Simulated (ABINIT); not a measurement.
Wanted: the native input for an ABINIT 10.8.3 (patched build) run.

| Property | Result |
| --- | --- |
| Task | single point |
| Functional | PBE |
| Potentials or basis | JTH PAW PBE v2.0 |
| Cutoff | 544 eV |
| k mesh | 5 × 5 × 9 |
| Occupations | fermi-dirac, width 0.05 eV |
| Spin | no spin polarisation |
| Fine-grid cutoff | 1088.46 eV |

Crystal: P2Ru.

```xyz
6
Lattice="5.1169 0.0000 0.0000 0.0000 5.8915 0.0000 0.0000 0.0000 2.8709" Properties=species:S:1:pos:R:3 pbc="T T T"
Ru    2.5585    2.9457    1.4354
Ru    0.0000    0.0000    0.0000
P     1.7310    5.1415    1.4354
P     3.3859    0.7500    1.4354
P     4.2895    3.6957    0.0000
P     0.8274    2.1958    0.0000
```

The input as run:

run.abi

```
# Pseudopotentials
pp_dirpath "./"
pseudos "Ru.GGA_PBE-JTH.xml, P.GGA_PBE-JTH.xml"

# Structure
acell 9.6695396071 11.1333214632 5.4252147312
rprim
     1.0000000000     0.0000000000     0.0000000000
     0.0000000000     1.0000000000     0.0000000000
     0.0000000000     0.0000000000     1.0000000000
ntypat 2
znucl 44 15
natom 6
typat 1 1 2 2 2 2
xred
     0.5000000000     0.5000000000     0.5000000000
     0.0000000000     0.0000000000     0.0000000000
     0.3383000000     0.8727000000     0.5000000000
     0.6617000000     0.1273000000     0.5000000000
     0.8383000000     0.6273000000     0.0000000000
     0.1617000000     0.3727000000     0.0000000000
chkprim 0
chksymtnons 0
tolsym 1.0e-6

# Plane-wave basis
ecut 544.227725 eV
pawecutdg 40.0
pawxcdev 0

# k points
kptopt 1
ngkpt 5 5 9
nshiftk 1
shiftk 0.0 0.0 0.0

# Exchange and correlation
ixc 11

# Bands and occupations
nband 32
occopt 3
tsmear 0.05 eV

# SCF cycle
nstep 100
tolvrs 1.0e-9

# Output
iomode 3
prtwf 0
prtden 0
prteig 0
prtebands 0
```

Potentials or basis: JTH PAW PBE v2.0.

Launch:

```sh
$ abinit run.abi > log 2>&1
```

It gave:

* Pressure: 3.9 GPa
* Largest force: 0.036 eV/Å
* Band gap on the k mesh: 0.64 eV, indirect (least direct gap 1.00 eV)
* Valence electrons inside the program's atomic spheres: Ru 13.84; P 1.57

Caveat: an odd mesh through Γ misses points on the zone boundary, where band edges often lie.

It took 120 s on 1 thread of Intel(R) Xeon(R) 6975P-C (Granite Rapids), with other jobs on the host, peak memory 0.21 GiB.
